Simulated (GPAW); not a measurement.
Runs of GPAW 26.7.0 on Mo. It takes space group Im-3m (No. 229, cubic). The conventional cell has a = 3.168 Å, b = 3.168 Å, c = 3.168 Å, α = 90.00°, β = 90.00°, γ = 90.00°. Mo (site symmetry m-3m) has 8 Mo at 2.74 Å as nearest neighbours. 

| task | level | potentials or basis | spin | cell | k mesh | band path | band points | spin axis theta (degrees) | spin axis phi (degrees) | soc after scf | gap on the mesh (eV) | pressure (GPa) |
| --- | --- | --- | --- | --- | --- | --- | --- | --- | --- | --- | --- | --- |
| band structure | RPBE | the program's PAW data sets (release 1.2.1) made for this functional, pw | off | as given | 12 × 12 × 12 | GHNGPH,PN | 60 | - | - | - | - | (a) |
| band structure | PBE | GPAW PAW data sets (gpaw-data 1.2.1), pw | SOC, no magnetisation | as given | 9 × 9 × 9 | GHNGPH,PN | 100 | 90 | 45 | second variation | - | -2.4 |
| relaxation of cell and atoms | PBE+D3(BJ) | GPAW PAW data sets (gpaw-data 1.2.1), pw | off | relaxed to 5 GPa | 12 × 12 × 12 | - | - | - | - | - | none | 4.5 |
| band structure | revPBE | the program's PAW data sets (release 1.2.1) made for this functional, pw | off | as given | 12 × 12 × 12 | GHNGPH,PN | 80 | - | - | - | - | 0.5 |
| relaxation of cell and atoms | PBEsol+D3(BJ) | PAW data sets generated in the run's folder for this functional, pw | off | relaxed | 12 × 12 × 12 | - | - | - | - | - | none | -0.2 |

Alike in all rows: cutoff (eV) 600; smearing fermi-dirac 0.05 eV.

Task: Estimate the missing entries.

Result: (a) 1.5.

Caveats: the real-space grid changes only in steps as the cell moves (some runs); pairwise dispersion overbinds metals, which lowers pressure and volume (some runs); spin-orbit coupling was added after a scalar SCF, so levels and gaps hold it while energy, forces, pressure and moments don't (some runs); this program's spin-orbit splittings come out too wide for heavy elements (some runs).

A k mesh can miss the band edges, and rows without SOC leave out spin-orbit coupling on Mo.

A gap of «none» marks a metal or a gap under the smearing width.

Wall time of the runs: RPBE band structure, 12 s; PBE band structure, 12 s; revPBE band structure, 13 s; PBEsol+D3(BJ) cell relaxation, 22 s; PBE+D3(BJ) cell relaxation, 61 s. They ran on one thread of Intel Xeon Platinum 8488C (Sapphire Rapids). The times give a sense of scale, and aren't a controlled comparison. The hosts were shared with other jobs.
